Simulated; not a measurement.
Runs of the program on Li2O. Symmetry: Fm-3m, No. 225, cubic system. Conventional cell: a = 4.654 Å, b = 4.654 Å, c = 4.654 Å, α = 90.00°, β = 90.00°, γ = 90.00°. Around O (site symmetry m-3m) lie 8 Li at 2.02 Å. Li (site symmetry -43m) is surrounded by 4 O at 2.02 Å. The cell comes from a database or a generator and needn't be the stable form of this composition.

```csv
level,cutoff (eV),gap on the mesh (eV),pressure (GPa)
PBEsol,253,4.79,-3.7
PBE,254,4.94,(a)
LDA,253,4.77,(b)
r2SCAN,254,5.66,(c)
```

Alike in all rows: task band structure; potentials or basis all-electron LAPW, scalar-relativistic; no spin polarisation; cell as given; k mesh 10 × 10 × 10; smearing fermi-dirac 0.05 eV; basis error allowed 0.002 eV/atom.

**Question.** Estimate the missing entries.

**Answer.** (a) -1.4; (b) -7.9; (c) -4.1.

Run times: 4 timed runs behind this (inputs of 3 atoms) took 2.9 to 3.6 s of wall time each, on 2 threads of Arm Neoverse V1. The hosts were shared with other jobs. The program was a development build.
